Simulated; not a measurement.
# Varying the input for AlN

The reference input for the program (plane-wave DFT with PAW):

```yaml
crystal:
  lattice:
    - [0.0, 2.034518, 2.034518]
    - [2.034518, 0.0, 2.034518]
    - [2.034518, 2.034518, 0.0]
  atoms:
    - { symbol: Al, position: [0.5, 0.5, 0.5] }
    - { symbol: "N", position: [0.0, 0.0, 0.0] }
basis:
  ecutwfc: 420
kpoints:
  mp_grid: { grid: [6, 6, 6] }
hamiltonian:
  xc: pbe
scf:
  occupations: { method: gaussian, width: 0.1 }
output:
  forces: true
  stress: true
  eigenvalues: true
```

Command:

```bash
dft run input.yaml --threads 1 --pin off --max-ram 1331MiB --backend cpu --events-out ev --progress --plain --runs-dir out
```

The run converges in 6 SCF iterations on 16 irreducible k-points: pressure 0.27 GPa, gap on the sampled k-points 4.44 eV.

These settings were drawn at random to show what each does; none of the numbers is a converged property of the crystal. Each trial's input is given as a difference from the reference's; energies are extrapolated to zero smearing where there is one, and pressure is positive in compression.

Question: Trial 1:

```diff
 kpoints:
-  mp_grid: { grid: [6, 6, 6] }
+  mp_grid: { kspacing: 1.2 }
 hamiltonian:
-  xc: pbe
+  xc: pw92
 scf:
-  occupations: { method: gaussian, width: 0.1 }
+  occupations: { method: fixed }
```

What does the program give?

Answer: The run converges in 6 SCF iterations on 4 irreducible k-points: pressure -10.05 GPa, gap on the sampled k-points 5.41 eV.

Question: Trial 2:

```diff
 kpoints:
-  mp_grid: { grid: [6, 6, 6] }
+  mp_grid: { grid: [5, 3, 4] }
 hamiltonian:
+  dispersion: d3bjatm
 scf:
-  occupations: { method: gaussian, width: 0.1 }
+  occupations: { method: cold, width: 0.035 }
+  convergence: { dr2_threshold: "1e-6 eV" }
```

What happens?

Answer: The run converges in 5 SCF iterations on 31 irreducible k-points: pressure -5.21 GPa, gap on the sampled k-points 4.91 eV. It warns that the SCF threshold is loose for the forces; that the SCF threshold is loose for the stress; that the mesh lowers the symmetry.

Question: Trial 3:

```diff
 crystal:
   atoms:
-    - { symbol: "N", position: [0.0, 0.0, 0.0] }
+    - { symbol: "N", position: [0.0, 0.0, 0.0], spin: 4.0 }
 basis:
-  ecutwfc: 420
+  ecutwfc: 320
 hamiltonian:
-  xc: pbe
+  xc: pw92
+  dispersion: d3bj
 scf:
+  lower_state_search: "off"
+  convergence: { dr2_threshold: "1e-13 eV" }
 output:
+  populations: true
+  dos: {}
+magnetization:
+  spin_polarized: true
+  magnetic_field: 10
```

How does this run end?

Answer: The run converges in 15 SCF iterations on 16 irreducible k-points: pressure -17.52 GPa, gap on the sampled k-points 4.25 eV, cell moment 0.00 μB (in the typed magnetic field). It warns that the cutoff lies under the recommended one, 420 eV for these potentials; that the dispersion damping is borrowed from another functional; that the starting moments were lost.

Question: Trial 4:

```diff
 hamiltonian:
+  hubbard: { sites: [{ species: "N", l: p, u_eff: 2.6 }] }
```

What does the program give?

Answer: The run converges in 8 SCF iterations on 16 irreducible k-points: pressure -3.79 GPa, gap on the sampled k-points 4.89 eV. Under a U the state reached may not be the lowest.

Question: Trial 5 (volume scaled far):

```diff
 crystal:
   lattice:
-    - [0.0, 2.034518, 2.034518]
-    - [2.034518, 0.0, 2.034518]
-    - [2.034518, 2.034518, 0.0]
+    - [0.0, 2.9342827113, 2.9342827113]
+    - [2.9342827113, 0.0, 2.9342827113]
+    - [2.9342827113, 2.9342827113, 0.0]
 scf:
+  max_iter: 94
```

What happens?

Answer: The run converges in 6 SCF iterations on 16 irreducible k-points: energy 3.52 eV per atom above the reference, pressure -22.20 GPa, no gap.

Question: Trial 6:

```diff
 kpoints:
-  mp_grid: { grid: [6, 6, 6] }
+  mp_grid: { grid: [1, 3, 3] }
 scf:
+  mixing: { beta: 0.04 }
+  max_iter: 88
 output:
-  forces: true
+  forces: false
```

How does this run end?

Answer: The run converges in 7 SCF iterations on 4 irreducible k-points: energy 1.56 eV per atom above the reference, pressure 19.44 GPa, gap on the sampled k-points 5.15 eV. It warns that the mesh lowers the symmetry.

Question: Trial 7:

```diff
 crystal:
+  symmetry: { tolerance: 0.01 }
 basis:
-  ecutwfc: 420
+  ecutwfc: 280
+  ecutrho_ratio: 4
 kpoints:
-  mp_grid: { grid: [6, 6, 6] }
+  mp_grid: { grid: [4, 4, 4], shift: [0, 0, 0.5] }
```

What does the program give?

Answer: The run converges in 6 SCF iterations on 10 irreducible k-points: energy 255 meV per atom above the reference, pressure -2.07 GPa, gap on the sampled k-points 5.28 eV. It warns that the cutoff lies under the recommended one, 420 eV for these potentials; that the mesh lowers the symmetry.

Question: Trial 8:

```diff
 basis:
-  ecutwfc: 420
+  ecutwfc: "19 Ry"
 hamiltonian:
-  xc: pbe
+  xc: lda
+  dispersion: d3bj
 scf:
-  occupations: { method: gaussian, width: 0.1 }
+  occupations: { method: tetrahedron_uncorrected }
+  n_extra_bands: 1
+  mixing: { algorithm: broyden, ndim: 1, beta: 1.0, preconditioner: none }
+  initial_density: { chi_scale: 0, normalization: atom }
+  max_iter: 100
 output:
-  stress: true
+  stress: false
+relax:
+  adjacent_minimum: "off"
+  f_tol: 0.02
+elastic: {}
```

How does this run end?

Answer: The program refuses the input:

```text
Error: YAML parse error: relax, elastic: an input makes one kind of run: give each of these sections an input of its own (the manual's quickstart, § A run on a saved structure, says how one follows another)
```

Next try, with these keys changed back:

```diff
-relax:
-  adjacent_minimum: "off"
-  f_tol: 0.02
-elastic: {}
```

The run converges in 6 SCF iterations on 16 irreducible k-points: gap on the sampled k-points 4.28 eV. It warns that the printed bands weren't solved further after the SCF; that the cutoff lies under the recommended one, 420 eV for these potentials; that the dispersion damping is borrowed from another functional.

Question: Trial 9:

```diff
 basis:
-  ecutwfc: 420
+  ecutwfc: "9 Ha"
```

What does the program give?

Answer: The run converges in 7 SCF iterations on 16 irreducible k-points: energy 593 meV per atom above the reference, pressure -1.14 GPa (unreliable at so low a cutoff), gap on the sampled k-points 4.34 eV. It warns that the cutoff lies under the recommended one, 420 eV for these potentials.

Question: Trial 10:

```diff
 basis:
+  ecutrho_ratio: 8
 kpoints:
-  mp_grid: { grid: [6, 6, 6] }
+  mp_grid: { grid: [4, 4, 4], shift: [0, 0, 0.5] }
```

What does the program give?

Answer: The run converges in 6 SCF iterations on 10 irreducible k-points: energy 2.50 meV per atom below the reference, pressure 0.29 GPa, gap on the sampled k-points 5.33 eV. It warns that the mesh lowers the symmetry.

Wall time of the runs with 2 atoms in the input, where recorded: LDA single point, 1.2 s; PBE single point (6 runs), 1.3 to 2.5 s each; LDA+D3(BJ) single point (2 runs), 1.2 to 2.6 s each; PBE+D3(BJ)+ATM single point, 3.3 s; PBE+U single point, 3.7 s. They ran on one thread (processor not recorded). This isn't a like-for-like benchmark. The program was a development build.
